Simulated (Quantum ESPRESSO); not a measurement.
# SnSeS (P3m1) in Quantum ESPRESSO: settings compared, part 2 of 2

Quantum ESPRESSO 7.5. Earlier steps stand in the parts before.

**8. Single point, r2SCAN, 27.53 Å³/atom**

pw.in reads:

```
&CONTROL
  calculation = 'scf'
  prefix = 'pwscf'
  outdir = './tmp'
  pseudo_dir = './pseudo'
  tstress = .true.
  disk_io = 'nowf'
/
&SYSTEM
  ibrav = 0
  nat = 3
  ntyp = 3
  ecutwfc = 70
  nbnd = 20
  input_dft = 'r2scan'
  occupations = 'smearing'
  smearing = 'fd'
  degauss = 0.00367493
  nosym = .true.
  nr1 = 48
  nr2 = 48
  nr3 = 72
/
&ELECTRONS
  conv_thr = 1d-08
  electron_maxstep = 120
  mixing_beta = 0.5
/
ATOMIC_SPECIES
Sn   118.7100 Sn_ONCV_PBE-1.2.upf
Se    78.9710 Se_ONCV_PBE-1.2.upf
S     32.0600 S_ONCV_PBE-1.2.upf
CELL_PARAMETERS angstrom
   3.8339508980    0.0000000000    0.0000000000
  -1.9169754490    3.3202988745    0.0000000000
   0.0000000000    0.0000000000    6.4888415024
ATOMIC_POSITIONS crystal
Sn     0.3333333333    0.6666666667    0.0076460600
Se     0.0000000000    0.0000000000    0.7577104000
S      0.6666666667    0.3333333333    0.2346445400
K_POINTS automatic
7 7 3 0 0 0
```

Run with:

```console
$ OMP_NUM_THREADS=1 mpirun -n 2 pw.x -nk 2 -in pw.in > pw.out
```

It took 3.9 min on 2 MPI ranks of Intel Xeon 6975P-C (Granite Rapids), shared host; peak memory 0.38 GiB.

The run converged. Its results:

```yaml
Free_energy: -2168.3374 eV
Pressure: -3.5 GPa
Band_gap_on_the_k_mesh: 0.93 eV, indirect (least direct gap 1.19 eV)
```

Caveat: the potentials were made for another functional, which shifts forces and pressure; spin-orbit coupling is left out, which moves the levels of the heavy elements; an odd mesh through Γ misses points on the zone boundary, where band edges often lie.

**9. Equation of state, r2SCAN**

Potentials or basis: SG15 PBE 1.2.

No new run: the results of the series are fitted here.

What came out:

* Equilibrium volume: 25.98 Å³/atom
* Bulk modulus at fixed shape and positions: 69 GPa
* Pressure derivative of the bulk modulus: 4.8

Energy against volume, from the lowest point:
| volume (Å³/atom) | energy (meV/atom) |
| --- | --- |
| 24.417 | 22.88 |
| 24.936 | 9.80 |
| 25.456 | 2.37 |
| 25.975 | 0.00 |
| 26.495 | 2.12 |
| 27.015 | 8.26 |
| 27.534 | 17.95 |

Caveat: the potentials were made for another functional, which shifts forces and pressure; the cell was scaled at fixed shape and fractional positions, which overstates the stiffness of a crystal with free parameters, most of all of layers and chains.

**10. Band structure, LDA**

pw.in reads:

```
&CONTROL
  calculation = 'scf'
  prefix = 'pwscf'
  outdir = './tmp'
  pseudo_dir = './pseudo'
  tprnfor = .true.
  tstress = .true.
  disk_io = 'low'
/
&SYSTEM
  ibrav = 0
  celldm(1) = 8
  nat = 3
  ntyp = 3
  ecutwfc = 68
  ecutrho = 544
  nbnd = 20
  occupations = 'smearing'
  smearing = 'fd'
  degauss = 0.00367493
/
&ELECTRONS
  conv_thr = 6d-10
  electron_maxstep = 120
  mixing_beta = 0.5
/
ATOMIC_SPECIES
Sn   118.7100 sn_lda_v1.4.uspp.F.UPF
Se    78.9710 se_lda_v1.uspp.F.UPF
S     32.0600 s_lda_v1.4.uspp.F.UPF
CELL_PARAMETERS alat
  0.8882191618720   0.0000000000000   0.0000000000000
 -0.4441095809360   0.7692203583000   0.0000000000000
  0.0000000000000   0.0000000000000   1.5032830398961
ATOMIC_POSITIONS crystal
Sn     0.3333333333    0.6666666667    0.0076460600
Se     0.0000000000    0.0000000000    0.7577104000
S      0.6666666667    0.3333333333    0.2346445400
K_POINTS automatic
8 8 4 0 0 0
```

bands.in reads:

```
&CONTROL
  calculation = 'bands'
  prefix = 'pwscf'
  outdir = './tmp'
  pseudo_dir = './pseudo'
  disk_io = 'low'
  verbosity = 'high'
/
&SYSTEM
  ibrav = 0
  celldm(1) = 8
  nat = 3
  ntyp = 3
  ecutwfc = 68
  ecutrho = 544
  nbnd = 20
  occupations = 'smearing'
  smearing = 'fd'
  degauss = 0.00367493
/
&ELECTRONS
  conv_thr = 1d-08
  electron_maxstep = 120
  mixing_beta = 0.5
  diago_full_acc = .true.
  startingwfc = 'random'
/
ATOMIC_SPECIES
Sn   118.7100 sn_lda_v1.4.uspp.F.UPF
Se    78.9710 se_lda_v1.uspp.F.UPF
S     32.0600 s_lda_v1.4.uspp.F.UPF
CELL_PARAMETERS alat
  0.8882191618720   0.0000000000000   0.0000000000000
 -0.4441095809360   0.7692203583000   0.0000000000000
  0.0000000000000   0.0000000000000   1.5032830398961
ATOMIC_POSITIONS crystal
Sn     0.3333333333    0.6666666667    0.0076460600
Se     0.0000000000    0.0000000000    0.7577104000
S      0.6666666667    0.3333333333    0.2346445400
K_POINTS crystal
60
 0.0000000000  0.0000000000  0.0000000000 1
 0.0625000000  0.0000000000  0.0000000000 1
 0.1250000000  0.0000000000  0.0000000000 1
 0.1875000000  0.0000000000  0.0000000000 1
 0.2500000000  0.0000000000  0.0000000000 1
 0.3125000000  0.0000000000  0.0000000000 1
 0.3750000000  0.0000000000  0.0000000000 1
 0.4375000000  0.0000000000  0.0000000000 1
 0.5000000000  0.0000000000  0.0000000000 1
 0.4583333333  0.0833333333  0.0000000000 1
 0.4166666667  0.1666666667  0.0000000000 1
 0.3750000000  0.2500000000  0.0000000000 1
 0.3333333333  0.3333333333  0.0000000000 1
 0.2962962963  0.2962962963  0.0000000000 1
 0.2592592593  0.2592592593  0.0000000000 1
 0.2222222222  0.2222222222  0.0000000000 1
 0.1851851852  0.1851851852  0.0000000000 1
 0.1481481481  0.1481481481  0.0000000000 1
 0.1111111111  0.1111111111  0.0000000000 1
 0.0740740741  0.0740740741  0.0000000000 1
 0.0370370370  0.0370370370  0.0000000000 1
 0.0000000000  0.0000000000  0.0000000000 1
 0.0000000000  0.0000000000  0.1250000000 1
 0.0000000000  0.0000000000  0.2500000000 1
 0.0000000000  0.0000000000  0.3750000000 1
 0.0000000000  0.0000000000  0.5000000000 1
 0.0625000000  0.0000000000  0.5000000000 1
 0.1250000000  0.0000000000  0.5000000000 1
 0.1875000000  0.0000000000  0.5000000000 1
 0.2500000000  0.0000000000  0.5000000000 1
 0.3125000000  0.0000000000  0.5000000000 1
 0.3750000000  0.0000000000  0.5000000000 1
 0.4375000000  0.0000000000  0.5000000000 1
 0.5000000000  0.0000000000  0.5000000000 1
 0.4666666667  0.0666666667  0.5000000000 1
 0.4333333333  0.1333333333  0.5000000000 1
 0.4000000000  0.2000000000  0.5000000000 1
 0.3666666667  0.2666666667  0.5000000000 1
 0.3333333333  0.3333333333  0.5000000000 1
 0.3030303030  0.3030303030  0.5000000000 1
 0.2727272727  0.2727272727  0.5000000000 1
 0.2424242424  0.2424242424  0.5000000000 1
 0.2121212121  0.2121212121  0.5000000000 1
 0.1818181818  0.1818181818  0.5000000000 1
 0.1515151515  0.1515151515  0.5000000000 1
 0.1212121212  0.1212121212  0.5000000000 1
 0.0909090909  0.0909090909  0.5000000000 1
 0.0606060606  0.0606060606  0.5000000000 1
 0.0303030303  0.0303030303  0.5000000000 1
 0.0000000000  0.0000000000  0.5000000000 1
 0.5000000000  0.0000000000  0.5000000000 1
 0.5000000000  0.0000000000  0.3750000000 1
 0.5000000000  0.0000000000  0.2500000000 1
 0.5000000000  0.0000000000  0.1250000000 1
 0.5000000000  0.0000000000  0.0000000000 1
 0.3333333333  0.3333333333  0.0000000000 1
 0.3333333333  0.3333333333  0.1250000000 1
 0.3333333333  0.3333333333  0.2500000000 1
 0.3333333333  0.3333333333  0.3750000000 1
 0.3333333333  0.3333333333  0.5000000000 1
```

Potentials or basis: GBRV 1.5 LDA.

Run with:

```console
$ OMP_NUM_THREADS=1 mpirun -n 2 pw.x -nk 2 -in pw.in > pw.out
$ OMP_NUM_THREADS=1 mpirun -n 2 pw.x -nk 2 -in bands.in > bands.out
```

Run time: 2.4 min. Hardware: 2 MPI ranks of Intel Xeon 6975P-C (Granite Rapids), shared host; peak memory 0.6 GiB.

It converged, with:

| Item | Value |
| --- | --- |
| Free energy | -3078.3549 eV |
| Pressure | -2.3 GPa |
| Largest force | 0.068 eV/Å |
| Band gap on the k mesh | 0.84 eV, indirect (least direct gap 1.17 eV) |
| Band gap along the path | 0.82 eV, indirect (least direct gap 1.17 eV) |

Forces in eV/Å, atoms in the order of the input:
```
Sn   0.000  0.000 -0.025
Se   0.000  0.000  0.068
S    0.000  0.000 -0.043
```

Stress tensor (GPa, compression positive):
```
-2.60  0.00  0.00
 0.00 -2.60  0.00
 0.00  0.00 -1.85
```

Levels at the corners of the path, in eV from the valence-band top:
```csv
point,band 10,band 11,band 12,band 13,band 14,band 15,band 16,band 17
Γ,-0.93,-0.31,-0.05,-0.05,1.13,3.13,4.77,4.77
M,-2.64,-2.55,-0.98,-0.32,1.09,3.92,5.64,5.70
K,-3.54,-3.29,-1.35,-1.18,1.62,6.22,6.34,6.76
Γ,-0.93,-0.31,-0.05,-0.05,1.13,3.13,4.77,4.77
A,-0.94,-0.94,0.00,0.00,2.20,3.14,4.62,4.62
L,-2.46,-2.03,-0.74,-0.52,0.84,4.24,5.01,5.91
H,-3.86,-3.51,-0.61,-0.45,2.34,4.86,4.91,6.42
A,-0.94,-0.94,0.00,0.00,2.20,3.14,4.62,4.62
L,-2.46,-2.03,-0.74,-0.52,0.84,4.24,5.01,5.91
M,-2.64,-2.55,-0.98,-0.32,1.09,3.92,5.64,5.70
K,-3.54,-3.29,-1.35,-1.18,1.62,6.22,6.34,6.76
H,-3.86,-3.51,-0.61,-0.45,2.34,4.86,4.91,6.42
```

Caveat: some levels on the path didn't converge; spin-orbit coupling is left out, which moves the levels of the heavy elements.
